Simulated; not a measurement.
Orbital-resolved density of states of KMgH3

```xyz
5
Lattice="4.0250 0.0000 0.0000 0.0000 4.0250 0.0000 0.0000 0.0000 4.0250" Properties=species:S:1:pos:R:3 pbc="T T T"
K     0.0000    0.0000    0.0000
Mg    2.0125    2.0125    2.0125
H     0.0000    2.0125    2.0125
H     2.0125    0.0000    2.0125
H     2.0125    2.0125    0.0000
```

Atom numbers follow the list: K1, Mg2, H3, H4, H5.

The cell is COD entry 1539294, as deposited and not checked against the literature; nothing was relaxed.

Computed with an electronic-structure code, DFT, PBE, all-electron LAPW, scalar-relativistic.

Settings: a Γ-centred 6×6×6 k mesh, Fermi–Dirac smearing of 0.03 eV, basis error target 0.5 meV/atom, no spin polarisation.

States per eV for one atom of each kind, in 0.4 eV bins named by their centres, from the valence-band top, projected on a minimal set of Löwdin-orthogonalised atomic shells; orbitals are real harmonics on the Cartesian axes, equal curves share a column, and empty bins are left out, as is all above 5.5 eV, near the top of the computed bands.

K1 3p:

```
# E all pz=px=py
-12.7 7.41 2.47
-12.3 7.40 2.47
-4.7 0.01 0.00
-4.3 0.02 0.01
-3.9 0.04 0.01
-3.5 0.03 0.01
-3.1 0.01 0.00
-2.3 0.01 0.00
-1.9 0.03 0.01
-1.5 0.01 0.00
```

K1 4s:

```
# E all
-12.7 0.02
-12.3 0.01
-5.1 0.07
-4.7 0.10
-4.3 0.11
-3.9 0.09
-3.5 0.05
-3.1 0.01
-2.7 0.02
-2.3 0.12
-1.9 0.14
-1.5 0.04
-1.1 0.03
-0.7 0.01
3.3 0.01
3.7 0.09
4.1 0.43
4.5 0.57
4.9 0.51
5.3 0.39
```

Mg2 3s:

```
# E all
-12.7 0.04
-5.1 0.05
-4.7 0.11
-4.3 0.19
-3.9 0.32
-3.5 0.34
-3.1 0.24
-2.7 0.07
-2.3 0.01
-1.9 0.02
-1.5 0.03
-1.1 0.02
-0.7 0.01
2.9 0.04
3.3 0.14
3.7 0.18
4.1 0.26
4.5 0.32
4.9 0.38
5.3 0.28
```

H3 1s:

```
# E all
-12.7 0.03
-12.3 0.01
-5.1 0.03
-4.7 0.07
-4.3 0.12
-3.9 0.22
-3.5 0.25
-3.1 0.21
-2.7 0.11
-2.3 0.27
-1.9 1.01
-1.5 0.62
-1.1 0.49
-0.7 0.51
-0.3 0.16
3.3 0.01
3.7 0.01
4.1 0.02
4.5 0.04
4.9 0.05
5.3 0.04
```

Time and hardware: the run behind this (5 atoms in its input) took 9.5 s of wall time on 2 threads (processor not recorded). The program was a development build.
